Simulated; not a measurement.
**Ca: the effect of target pressure**

Crystal: Ca.

```
CELL_PARAMETERS angstrom
-2.20520 2.20520 2.19611
2.20520 -2.20520 2.19611
2.20520 2.20520 -2.19611
ATOMIC_POSITIONS crystal
Ca 0.50000 0.50000 0.00000
```

This isn't the form of Ca at room conditions, which is fcc.

Alike in all runs:

```yaml
Program: an electronic-structure code
Task: relaxation of cell and atoms
Functional: r2SCAN
Potentials_or_basis: built-in PAW
Cutoff: "500 eV (not typed: the program's choice for these potentials)"
k_mesh: 9 × 9 × 9
Occupations: fermi-dirac, width 0.05 eV
Spin: no spin polarisation
```

Each run relaxes the cell or the atoms first.

```csv
target pressure,relaxed volume (Å³/atom)
0 GPa,43.33
2 GPa,39.21
5 GPa,34.72
10 GPa,?
20 GPa,25.22
30 GPa,22.16
```

Q: What does the run with target pressure 10 GPa give?

A: Relaxed volume 30.22 Å³/atom.

Worked out: In Murnaghan's law V^(-B') rises as a straight line in P. The other rows fit best with B' = 2.5, V0 = 43.31 Å³/atom and B0 = 17 GPa, which gives 30.30 Å³/atom at 10 GPa, against the run's 30.22.

Caveats: the plane-wave basis is chosen anew once the cell has moved, so the energies of steps on either side of that aren't comparable; the PAW data sets come from PBE, with cores solved anew for the run's functional, which leaves a small shift of forces and pressure; the volume moved by over 15 % (some runs).

Time and hardware: 6 timed runs behind this (r2SCAN cell relaxation) took 6.5 to 12 s of wall time each (median 8.9 s), on 2 threads of Intel Xeon Platinum 8375C (Ice Lake). Launch command: `dft run input.yaml --threads 2 --pin off --max-ram 5632MiB --backend cpu --events-out ev --progress --plain --runs-dir out`. The hosts were shared with other jobs. The program was a development build.
